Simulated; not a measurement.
Gd:

```
Gd
1.0
    -2.02500    2.02500    2.02500
     2.02500   -2.02500    2.02500
     2.02500    2.02500   -2.02500
Gd
1
Direct
  0.00000 0.00000 0.00000
```

This isn't the form of Gd at room conditions, which is hcp.

Program: an electronic-structure code. Alike in all runs: task band structure; potentials or basis all-electron LAPW, scalar-relativistic; spin collinear, ferromagnetic start; cell as given; k mesh 9 × 9 × 9; cutoff (eV) 163; smearing fermi-dirac 0.05 eV; basis error allowed 0.001 eV/atom.

Problem. Order these runs on this cell by their pressure, lowest first.
A. level r2SCAN
B. level PBEsol
C. level LDA

Solution. C (-4.2 GPa), B (-2.3 GPa), A (0.4 GPa).

Caveats: an open f shell can end in a state above the lowest.

Timing: 3 timed runs behind this took 6.5 to 15 s of wall time each, on 2 threads of Intel Xeon Platinum 8488C (Sapphire Rapids). The hosts were shared, so the times are rough. The program was a development build.
